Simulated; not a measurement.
Runs of the program on NaH. Symmetry: Fm-3m, No. 225, cubic system. The conventional cell has a = 4.880 Å, b = 4.880 Å, c = 4.880 Å, α = 90.00°, β = 90.00°, γ = 90.00°. Na (site symmetry m-3m) has 6 H at 2.44 Å as nearest neighbours. H (site symmetry m-3m) is surrounded by 6 Na at 2.44 Å.

```tsv
task	level	potentials or basis	k mesh	cutoff (eV)	basis error allowed	gap on the mesh (eV)	pressure (GPa)	V0 of scaled cells (Å³/atom)	B0 (GPa)
single point	PBE0	all-electron PAW datasets made for the crystal	6 × 6 × 6	180	-	5.51	-1.0	-	-
single point	HSE06	all-electron PAW datasets made for the crystal	6 × 6 × 6	180	-	4.79	-1.0	-	-
equation of state	r2SCAN	all-electron LAPW, scalar-relativistic	9 × 9 × 9	-	0.001 eV/atom	-	-	(a)	24
equation of state	PBEsol	all-electron LAPW, scalar-relativistic	9 × 9 × 9	-	0.001 eV/atom	-	-	13.75	24
```

Alike in all rows: no spin polarisation; cell as given; smearing fermi-dirac 0.05 eV.

Task: Fill in the values left out.

Result: (a) 13.77.

A k mesh can miss the band edges.

Runs at the PBE level aren't shown here.

Time and hardware: 4 timed runs behind this (inputs of 2 atoms) took 9.5 to 24 s of wall time each, on one thread of Intel Xeon 6975P-C (Granite Rapids). Of these: PBEsol equation of state, 9.5 s; HSE06 single point, 24 s. The times give a sense of scale, and aren't a controlled comparison. The hosts were shared, and the program was a development build.
